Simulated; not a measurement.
Crystal: AgI.

```
I Ag
1.0
     0.00000    3.23650    3.23650
     3.23650    0.00000    3.23650
     3.23650    3.23650    0.00000
I Ag
1 1
Direct
  0.75000 0.75000 0.75000
  0.00000 0.00000 0.00000
```

Measurements of this composition are mostly on another form, of space group No. 229.

Base run:

* Program: an electronic-structure code
* Functional: PBE
* Potentials or basis: built-in PAW
* Cutoff: 420 eV (not typed: the program's choice for these potentials)
* k mesh: 7 × 7 × 7
* Occupations: fermi-dirac, width 0.05 eV
* Spin: no spin polarisation
* Hubbard terms: Ag d U = 4 eV

Its results: band gap on the k mesh 1.79 eV, direct; pressure 2.8 GPa.

Question: The run is repeated on the same cell with these changes: hubbard terms from Ag d U = 4 eV to Ag d U = 6 eV. What comes out?

Answer: Band gap on the k mesh 1.93 eV, direct; pressure 3.0 GPa.

Caveats: odd divisions of the mesh miss points on the zone boundary, where band edges often lie, so the gap on the mesh can be too wide; spin-orbit coupling is left out, which moves the levels of the heavy elements; the density of states is complete only up to the lowest level of the last band computed.

Two timed runs behind this (inputs of 2 atoms) took 4.3 s of wall time each, on 2 threads of Arm Neoverse V2. Launch command: `dft run input.yaml --threads 2 --pin off --max-ram 5632MiB --backend cpu --events-out ev --progress --plain --runs-dir out`. The hosts were shared, so the times are rough. The program was a development build.
